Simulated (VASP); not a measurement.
A run of VASP 6.6.1 is set up as follows.

POSCAR

```
BP
1.0
    3.1883156361      0.0000000000      0.0000000000
   -1.5941578181      2.7611623362      0.0000000000
    0.0000000000      0.0000000000      5.2900735300
P B
2 2
Direct
    0.3333333333      0.6666666667      0.3745926600
    0.6666666667      0.3333333333      0.8745926600
    0.3333333333      0.6666666667      0.0004073400
    0.6666666667      0.3333333333      0.5004073400
```

Contents of INCAR.step1:

```
SYSTEM = BP
PREC     = Accurate       ! precision mode
ENCUT    = 520            ! plane-wave cutoff, eV
EDIFF    = 1E-5           ! SCF threshold, eV
ISMEAR   = -1             ! smearing method
SIGMA    = 0.05           ! smearing width, eV
LREAL    = .FALSE.        ! projectors in reciprocal space
LASPH    = .TRUE.         ! aspherical terms in the spheres
NELM     = 100            ! most SCF steps
ALGO     = Normal         ! electronic algorithm
ISIF     = 2              ! what is computed and relaxed
LWAVE    = .TRUE.         ! write WAVECAR
LCHARG   = .FALSE.        ! write CHGCAR
NBANDS   = 16             ! bands
GGA      = PE             ! functional
```

Contents of INCAR.step2:

```
SYSTEM = BP
PREC     = Accurate       ! precision mode
ENCUT    = 520            ! plane-wave cutoff, eV
EDIFF    = 1E-7           ! SCF threshold, eV
ISMEAR   = -1             ! smearing method
SIGMA    = 0.05           ! smearing width, eV
LREAL    = .FALSE.        ! projectors in reciprocal space
LASPH    = .TRUE.         ! aspherical terms in the spheres
NELM     = 100            ! most SCF steps
ALGO     = Normal         ! electronic algorithm
ISIF     = 2              ! what is computed and relaxed
LWAVE    = .FALSE.        ! write WAVECAR
LCHARG   = .FALSE.        ! write CHGCAR
GGA      = PE             ! functional
LHFCALC  = .TRUE.         ! exact exchange
AEXX     = 0.1            ! exact-exchange fraction
PRECFOCK = Fast         
HFRCUT   = -1           
NBANDS   = 16             ! bands
ISTART   = 1
```

KPOINTS

```
Automatic mesh
0
G
  5 5 3
  0 0 0
```

Potentials or basis: VASP PAW PBE potentials, release 64 (P, B).

The run is started by

```console
$ cat potpaw_PBE.64/P/POTCAR potpaw_PBE.64/B/POTCAR > POTCAR
$ cp INCAR.step1 INCAR
$ mpirun -np 1 vasp_std > vasp.out
$ cp INCAR.step2 INCAR
$ mpirun -np 1 vasp_std > vasp.out
```

Problem. Predict the largest force.

Solution. 0.028 eV/Å.

Problem. What does it give for the pressure?

Solution. 0.4 GPa.

Problem. What does it give for the band gap on the k mesh?

Solution. 1.91 eV, indirect (least direct gap 3.37 eV).

Stress tensor (GPa, compression positive):
```
 0.69  0.00  0.00
 0.00  0.69  0.00
 0.00  0.00 -0.26
```

Caveat: the k mesh is coarse (spacing up to 0.46 Å⁻¹), so the values aren't converged, least of all with exact exchange; the PAW data sets were made with another functional, which shifts forces and pressure a little; an odd mesh through Γ misses points on the zone boundary, where band edges often lie.

Run time: the PBE0(alpha) single point behind this (4 atoms in its input) took 3.5 min of wall time on one MPI rank of Intel Xeon Platinum 8375C (Ice Lake). The host was shared, so the time is rough.
